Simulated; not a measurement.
A crystal relaxed with r2SCAN has space group Pmc2_1 (No. 26) and a = 3.227 Å, b = 5.541 Å, c = 5.230 Å.

```csv
atom,site,x,y,z
Xx,2b,0.5000,0.1749,0.4905
Ga,2a,0.0000,0.3482,0.0067
N,2a,0.0000,0.3368,0.3672
O,2b,0.5000,0.1805,0.8895
```

r2SCAN gives an indirect gap of 0.80 eV, from Y–Γ (0.52 of the way from Y) to Γ; the least direct gap is 0.83 eV at Γ. The PBE gap is indirect, 0.45 eV (Y–Γ (0.50 of the way from Y) to Γ), below the direct gap of 0.48 eV at Γ. Meshes: r2SCAN 8×6×6, PBE 8×6×6.

Problem. Which element is Xx?
A. Zn
B. Cd
C. Mg
D. Hg

Solution. A. Xx is Zn: ZnGaNO (Pmc2_1) from a database of computed structures. Zn is surrounded by 2 N at 1.96 Å and 2 O at 2.04–2.09 Å; Ga is surrounded by 2 N at 1.89 Å and 2 O at 1.96 Å; N is surrounded by 2 Ga at 1.89 Å and 2 Zn at 1.96 Å; O is surrounded by 2 Ga at 1.96 Å and 2 Zn at 2.04–2.09 Å.

(Simulation; spin polarisation is off.)

Where an edge lies off the special points, it is a point of the mesh or the k point where a search put PBE's edge or least direct gap, reused for the other functionals, whose own edges may lie a little apart; PBE's own value is read along its path and can be a few hundredths of an eV high.

Wall times with 8 atoms in the input: PBE band structure, 26 s; r2SCAN single point, 40 s; PBE relaxation, 64 s; r2SCAN relaxation, 1.7 min. They ran on 4 threads of Intel Xeon at 2.5 GHz (Skylake/Cascade Lake). Each time covers all that its run computed. The hosts were shared, and the program was a development build.
